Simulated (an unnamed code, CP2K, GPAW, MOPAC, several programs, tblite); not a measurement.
**What each method gives for K3OCl (Pm-3m)**

K3OCl (Pm-3m) from a database structure, relaxed with r2SCAN in the unnamed code, was computed with several methods. It is cubic, Pm-3m (No. 221); a = 5.138 Å in the conventional setting, 27.13 Å³ an atom. K has 2 O at 2.57 Å and 4 Cl at 3.63–3.64 Å; Cl has 12 K at 3.63–3.64 Å; O has 6 K at 2.57 Å. No spin polarisation and no zero-point or thermal motion.

```cif
data_structure
_symmetry_space_group_name_H-M 'P 1'
_symmetry_Int_Tables_number 1
_cell_length_a 5.1381
_cell_length_b 5.1382
_cell_length_c 5.1382
_cell_angle_alpha 90.000
_cell_angle_beta 90.000
_cell_angle_gamma 90.000
_cell_volume 135.65
loop_
_atom_site_label
_atom_site_type_symbol
_atom_site_fract_x
_atom_site_fract_y
_atom_site_fract_z
_atom_site_occupancy
K1 K 0.01413 0.00000 0.50004 1
K2 K 0.01427 0.50000 0.00011 1
K3 K 0.51445 0.00000 0.99989 1
Cl1 Cl 0.51493 0.50000 0.49993 1
O1 O 0.01453 0.00000 0.00003 1
```

Gaps and times are for a single point on this cell; volume and bulk modulus come from each method's own relaxation or energy curve at fixed shape. Times are rough, from shared hosts (Arm Neoverse V1), and each method has its own mesh and cell size. A dagger marks a closed or tiny gap in a crystal that DFT finds insulating: a failure of the method or a wrong SCF state. GFN1-xTB (tblite): levels, charges or heat of formation failed a check of plausibility, so no values are given. PM6 (MOPAC), PM7 (MOPAC), GFN1-xTB (tblite) treat a cluster of cells at its zone centre, which samples few k points: where these miss a band edge, the gap comes out too large for that reason alone. Gaps from k meshes are read at a limited set of points (mesh, symmetry points, PBE's band edges), so each method's own least gap may be somewhat smaller. xTB and the PM methods were fitted mostly to molecules, and can miss a solid's gap by electronvolts. Minimal bases can be far off for gaps. GLLB-SC's gap includes the derivative discontinuity. d marks a direct gap, i an indirect one (no mark: not told apart), a dash a value that wasn't computed or didn't pass its checks.

```
                          method              kind  gap (eV)  own volume (Å³/atom)  bulk modulus (GPa)  atoms computed  processor time
                     PM7 (MOPAC)    semi-empirical     10.01                     –                   –              40               –
                     PM6 (MOPAC)    semi-empirical      9.24                     –                   –              40               –
               GFN1-xTB (tblite)     tight binding         –                     –                   –              40               –
light PBE (260 eV, its own mesh)  light plane-wave    0.96 d                     –                   –               5           2.1 s
                  PBE/SZV (CP2K)       small basis     0.00†                     –                   –               5               –
                             PBE         semilocal    1.03 d                 28.46                  20               5            31 s
                 PBE/DZVP (CP2K)       small basis    0.96 d                 28.47                  20               5               –
                          r2SCAN         semilocal    1.43 d                 27.13                  23               5            73 s
                  GLLB-SC (GPAW)   model potential      4.75                     –                   –               5               –
```

Against r2SCAN (1.43 eV) and with closed or daggered gaps left aside, the nearest gap at the points sampled is that of PBE (-0.39 eV) and the farthest that of PM7 (MOPAC) (+8.58 eV). r2SCAN is only a yardstick of convenience: semilocal gaps usually lie below measured ones, which GLLB-SC and hybrids aim to mend.

Volumes against r2SCAN's: PBE +4.9 %, PBE/DZVP (CP2K) +5.0 %.

Runs without a result: GFN2-xTB (tblite) (single point).
